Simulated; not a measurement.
# SnP: relaxation and properties, part 3 of 3

The task, for SnP: find the equilibrium cell, see whether it has a gap, which orbitals make up the states near it and how charge is shared, compare with the cell as listed and measure the bulk modulus from energies at several volumes.

DFT PBE, scalar-relativistic, plane waves, PAW.

## (9) Volume × 1.06

Contents of input.yaml:

```yaml
crystal:
  lattice:
    - [0.0, 2.8504766924, 2.8504766924]
    - [2.8504766924, 0.0, 2.8504766924]
    - [2.8504766924, 2.8504766924, 0.0]
  atoms:
    - { symbol: Sn, position: [0.5, 0.5, 0.5] }
    - { symbol: P, position: [0.0, 0.0, 0.0] }
basis:
  ecutwfc: 420
kpoints:
  mp_grid: { grid: [14, 14, 14] }
hamiltonian:
  xc: pbe
scf:
  occupations: { method: gaussian, width: 0.1 }
output:
  forces: true
  stress: true
  eigenvalues: true
```

Started as:

```bash
$ dft run input.yaml --threads 1 --pin off --max-ram 2560MiB --backend cpu --events-out ev --progress --plain --runs-dir out
```

Log (excerpt; [...] marks lines left out):

```text
[...]
SCF converged after 7 iterations
Free energy (F): -6779.901618 eV
[...]
E sigma→0 (E₀):  -6779.900644 eV
Entropy (-TS):   -0.001948 eV (-0.974 meV/atom)
Fermi energy:    9.119261 eV
[...]
--- Forces (eV/Å), atoms counted from 1 ---
  atom   1  Sn     0.00000000    -0.00000000    -0.00000000
  atom   2  P     -0.00000000     0.00000000     0.00000000
[...]
--- Stress (GPa, compression-positive) ---
       -3.736365       0.000000       0.000000
        0.000000      -3.736365      -0.000000
        0.000000      -0.000000      -3.736365
  P = ⅓ Tr σ = -3.7364 GPa (-37.364 kbar)
--- Band table (eV; the first three rows and the last of 104) ---
  k-point 0: bands = ["-12.3434", "-12.3434", "-12.3411", "-12.3411", "-12.3411", "-3.3847", "6.8390", "7.9959", "7.9959", "7.9959", "14.8001", "14.8001", "14.8001", "14.9970"]
[...]
```

Wall time 4.5 s (1 thread of an Arm CPU, shared host); peak memory 0.34 GiB.

## (10) Volume × 0.91

input.yaml: that of step 9 with these lines changed.

```diff
@@ -2,5 +2,5 @@
   lattice:
-    - [0.0, 2.8504766924, 2.8504766924]
-    - [2.8504766924, 0.0, 2.8504766924]
-    - [2.8504766924, 2.8504766924, 0.0]
+    - [0.0, 2.7091268252, 2.7091268252]
+    - [2.7091268252, 0.0, 2.7091268252]
+    - [2.7091268252, 2.7091268252, 0.0]
   atoms:
```

Started as:

```bash
$ dft run input.yaml --threads 1 --pin off --max-ram 2560MiB --backend cpu --events-out ev --progress --plain --runs-dir out
```

Log (excerpt; [...] marks lines left out):

```text
[...]
SCF converged after 7 iterations
Free energy (F): -6779.837605 eV
[...]
E sigma→0 (E₀):  -6779.836549 eV
Entropy (-TS):   -0.002110 eV (-1.055 meV/atom)
Fermi energy:    11.581617 eV
[...]
--- Forces (eV/Å), atoms counted from 1 ---
  atom   1  Sn     0.00000000     0.00000000     0.00000000
  atom   2  P     -0.00000000     0.00000000    -0.00000000
[...]
--- Stress (GPa, compression-positive) ---
        8.638546       0.000000       0.000000
       -0.000000       8.638546       0.000000
        0.000000      -0.000000       8.638546
  P = ⅓ Tr σ = 8.6385 GPa (86.385 kbar)
--- Band table (eV; the first three rows and the last of 104) ---
  k-point 0: bands = ["-10.1325", "-10.1325", "-10.1215", "-10.1215", "-10.1215", "-2.3414", "10.0725", "10.0725", "10.0725", "10.3557", "17.1575", "17.1575", "17.1575", "17.9126"]
[...]
```

It took 4.1 s on 1 thread of an Arm CPU, shared host; peak memory 0.33 GiB.

## (11) Point at V/V0 = 1.10

input.yaml: that of step 10 with these lines changed.

```diff
@@ -2,5 +2,5 @@
   lattice:
-    - [0.0, 2.7091268252, 2.7091268252]
-    - [2.7091268252, 0.0, 2.7091268252]
-    - [2.7091268252, 2.7091268252, 0.0]
+    - [0.0, 2.8858899617, 2.8858899617]
+    - [2.8858899617, 0.0, 2.8858899617]
+    - [2.8858899617, 2.8858899617, 0.0]
   atoms:
```

Started as:

```bash
$ dft run input.yaml --threads 1 --pin off --max-ram 2560MiB --backend cpu --events-out ev --progress --plain --runs-dir out
```

Log (excerpt; [...] marks lines left out):

```text
[...]
SCF converged after 7 iterations
Free energy (F): -6779.850364 eV
[...]
E sigma→0 (E₀):  -6779.849341 eV
Entropy (-TS):   -0.002044 eV (-1.022 meV/atom)
Fermi energy:    8.572772 eV
[...]
--- Forces (eV/Å), atoms counted from 1 ---
  atom   1  Sn     0.00000000     0.00000000     0.00000000
  atom   2  P     -0.00000000     0.00000000    -0.00000000
[...]
--- Stress (GPa, compression-positive) ---
       -5.589050       0.000000       0.000000
        0.000000      -5.589050       0.000000
       -0.000000      -0.000000      -5.589050
  P = ⅓ Tr σ = -5.5890 GPa (-55.890 kbar)
--- Band table (eV; the first three rows and the last of 104) ---
  k-point 0: bands = ["-12.8439", "-12.8439", "-12.8431", "-12.8431", "-12.8431", "-3.6197", "6.0691", "7.5369", "7.5369", "7.5369", "14.1035", "14.1035", "14.1035", "14.5163"]
[...]
```

Run time: 4.5 s. Hardware: 1 thread of an Arm CPU, shared host; peak memory 0.35 GiB.

## (12) The cell scaled to 0.88 of its volume

input.yaml: that of step 11 with these lines changed.

```diff
@@ -2,5 +2,5 @@
   lattice:
-    - [0.0, 2.8858899617, 2.8858899617]
-    - [2.8858899617, 0.0, 2.8858899617]
-    - [2.8858899617, 2.8858899617, 0.0]
+    - [0.0, 2.6790229243, 2.6790229243]
+    - [2.6790229243, 0.0, 2.6790229243]
+    - [2.6790229243, 2.6790229243, 0.0]
   atoms:
```

Started as:

```bash
$ dft run input.yaml --threads 1 --pin off --max-ram 2560MiB --backend cpu --events-out ev --progress --plain --runs-dir out
```

Log (excerpt; [...] marks lines left out):

```text
Warning: RAYON_NUM_THREADS=1 ignored (pool sized by the plan → 1); use --threads N
[...]
[... 4 set-up lines as earlier in the session ...]
[...]
Crystal: 2 atoms, lattice volume = 38.456 Å³
[...]
  atom   2  P     -0.00000000    -0.00000000    -0.00000000
[...]
--- Stress (GPa, compression-positive) ---
       12.692039       0.000000      -0.000000
       -0.000000      12.692039      -0.000000
       -0.000000      -0.000000      12.692039
  P = ⅓ Tr σ = 12.6920 GPa (126.920 kbar)
--- Band table (eV; the first three rows and the last of 104) ---
  k-point 0: bands = ["-9.6137", "-9.6137", "-9.6003", "-9.6003", "-9.6003", "-2.0942", "10.5713", "10.5713", "10.5713", "11.2077", "17.6740", "17.6740", "17.6740", "18.6515"]
[...]
```

It took 4 s on 1 thread of an Arm CPU, shared host; peak memory 0.33 GiB.

## (13) Energy against volume

```csv
volume (Å³/atom),energy above the lowest point (meV/atom),pressure (GPa),gap on the mesh (eV)
19.228,91.7,12.69,0.00
19.883,48.3,8.64,0.00
20.539,20.1,5.25,0.00
21.194,4.6,2.38,0.00
21.850,0.0,-0.03,0.00
22.505,4.4,-2.04,0.00
23.161,16.3,-3.74,0.00
24.035,41.9,-5.59,0.00
```

## (14) Summary of results

The summary covers parts 1 to 3. Changes of volume or cell count from the first structure of part 1.

| quantity | value |
| --- | --- |
| relaxed cell (conventional) | a = 5.591 Å, b = 5.591 Å, c = 5.591 Å, α = 90.00°, β = 90.00°, γ = 90.00° |
| space group (0.01 Å) | Fm-3m (No. 225) |
| volume | 21.85 Å³/atom |
| formation energy (elements from runs with the same settings, not shown) | -0.02 eV/atom |
| gap | none (metal) |
| states at the Fermi level | 0.67 per eV per cell |
| Bader charges | Sn +0.86, P -0.86 e |
| listed cell | 1.5 meV/atom above the relaxed cell, 1.3 GPa, gap none (metal) |
| equilibrium volume of the fit | 21.84 Å³/atom |
| bulk modulus | 73 GPa |
| its pressure derivative | 4.8 |

In words: Relaxation raised the volume by 1.8 %. There is no gap at this level. Of the projected weight within 0.25 eV of the Fermi level, the largest part is P 3p (44 %) and Sn 5p (30 %). Charge transfer between the atoms is moderate (Bader charges up to 0.9 e). The listed cell costs 1.5 meV/atom and carries a pressure of 1.3 GPa at this level. The fit puts the minimum at 21.84 Å³/atom with B = 73 GPa and B' = 4.8.
